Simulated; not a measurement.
Density of states of NbN (Fm-3m, a = 4.412 Å, b = 4.412 Å, c = 4.412 Å, α = 90.00°, β = 90.00°, γ = 90.00°), in states per eV and primitive cell, averaged over bins of 0.3 eV. The calculation used an electronic-structure code, DFT r2SCAN, scalar-relativistic, plane waves, PAW.

Cutoff 500 eV; k points 16×16×16 on the computed 2-atom cell (Γ-centred); Gaussian smearing, width 0.10 eV; no spin polarisation.

The cell is relaxed at this level. The states (both spins) are summed by tetrahedra on a 24×24×24 mesh at the self-consistent density. Energies are bin centres; the table starts no lower than −8 eV and ends at 6 eV, or lower where the solved bands end.

It is a metal at this level.

```csv
E − E_F (eV),total,Nb 4d,N 2p,N 2s,Nb 5s
-7.90,1.06,0.32,0.60,0.01,0.09
-7.60,1.01,0.28,0.60,0.01,0.09
-7.30,1.21,0.41,0.71,0.01,0.05
-7.00,2.20,0.80,1.31,0.02,0.03
-6.70,2.45,0.84,1.51,0.03,0.02
-6.40,3.50,1.12,2.21,0.03,0.01
-6.10,2.05,0.71,1.26,0.01,0.00
-5.80,1.32,0.49,0.78,0.01,0.00
-5.50,1.00,0.36,0.61,0.01,0.00
-5.20,0.77,0.26,0.49,0.00,0.00
-4.90,0.58,0.15,0.41,0.00,0.00
-4.60,0.34,0.07,0.26,0.00,0.00
-4.30,0.15,0.03,0.12,0.00,0.00
-4.00,0.15,0.05,0.10,0.00,0.00
-3.70,0.16,0.08,0.07,0.00,0.00
-3.40,0.20,0.12,0.07,0.00,0.00
-3.10,0.26,0.17,0.08,0.00,0.00
-2.80,0.31,0.22,0.09,0.00,0.00
-2.50,0.38,0.27,0.10,0.00,0.00
-2.20,0.45,0.34,0.10,0.00,0.00
-1.90,0.55,0.42,0.11,0.00,0.00
-1.60,0.59,0.46,0.12,0.01,0.00
-1.30,0.64,0.50,0.12,0.01,0.00
-1.00,0.69,0.54,0.13,0.01,0.01
-0.70,0.75,0.59,0.14,0.01,0.01
-0.40,0.85,0.67,0.15,0.01,0.01
-0.10,0.88,0.71,0.14,0.01,0.01
0.20,0.97,0.79,0.14,0.01,0.01
0.50,1.10,0.91,0.15,0.01,0.01
0.80,1.30,1.08,0.17,0.01,0.02
1.10,1.52,1.30,0.18,0.01,0.02
1.40,1.93,1.64,0.22,0.02,0.02
1.70,2.34,1.92,0.34,0.02,0.04
2.00,2.21,1.79,0.35,0.02,0.03
2.30,1.77,1.50,0.22,0.02,0.02
2.60,2.10,1.86,0.18,0.03,0.02
2.90,0.63,0.44,0.11,0.04,0.02
3.20,0.70,0.46,0.12,0.07,0.02
3.50,0.88,0.56,0.13,0.13,0.03
3.80,0.95,0.57,0.14,0.16,0.04
4.10,1.04,0.59,0.15,0.21,0.05
4.40,1.16,0.64,0.18,0.23,0.05
4.70,1.10,0.61,0.22,0.16,0.06
5.00,1.07,0.56,0.24,0.11,0.07
5.30,1.16,0.53,0.27,0.09,0.08
5.60,0.74,0.36,0.20,0.05,0.06
```

The columns after the total are the main Löwdin projections on the occupied valence shells of the potentials; 2 others are left out. The rest of the total lies in those, in shells that are empty in the free atom, which aren't projected, and between the atoms.

Run times: 3 timed runs behind this needed 11 to 40 s of wall time each, on one thread of AMD EPYC 7R43 (Zen 3), where recorded. Of these: r2SCAN single point, 19 s. Some hosts were shared, and the program was a development build.
